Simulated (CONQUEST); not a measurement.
## SnSe under changes of volume

One of the cells (27.271 Å³/atom); the others are scaled copies at fixed shape and fractional positions:

```xyz
4
Lattice="4.2568 0.0000 0.0000 0.0000 4.2568 0.0000 0.0000 0.0000 6.0200" Properties=species:S:1:pos:R:3 pbc="T T T"
Sn    0.0000    0.0000    0.0000
Sn    2.1284    2.1284    3.0100
Se    0.0000    0.0000    3.0100
Se    2.1284    2.1284    0.0000
```

Measurements of this composition are mostly on another form, of space group No. 62.

* Program: CONQUEST 1.3
* Functional: PBEsol
* Potentials or basis: PseudoDojo NC PBEsol, DZP, grid of 40 × 40 × 60 points
* k mesh: 6 × 6 × 5
* Occupations: fermi-dirac, width 0.05 eV
* Spin: no spin polarisation

```csv
volume (Å³/atom),energy over the lowest point (meV/atom),pressure (GPa)
25.635,7.50,2.4
26.180,?,?
26.725,0.00,-0.2
27.271,1.98,-0.9
27.816,6.88,-2.0
28.362,15.47,-3.1
28.907,27.03,-3.7
```

Question: What does the run at 26.180 Å³/atom give?

Answer: Energy over the lowest point 1.53 meV/atom; pressure 1.1 GPa.

Worked out: A Birch-Murnaghan fit of order 3 (a polynomial in V^(-2/3)) to the other rows has its minimum at 26.73 Å³/atom with B0 = V·E''(V) = 52 GPa (rough, since the energies scatter). It gives 1.92 meV/atom at 26.180 Å³/atom, against the run's 1.53, and -dE/dV = 1.1 GPa, against 1.1.

Energies are extrapolated to zero smearing.

Caveats: the basis of atomic orbitals isn't converged, which shifts pressures, moduli and gaps; the run breaks the cell's symmetry a little (some runs).

Cost: 7 timed runs behind this (PBEsol equation of state) took 35 to 38 s of wall time each (median 36 s), on one thread of Intel Xeon 6975P-C (Granite Rapids). Launch command: `OMP_NUM_THREADS=1 Conquest`. The hosts were shared, so the times are rough.
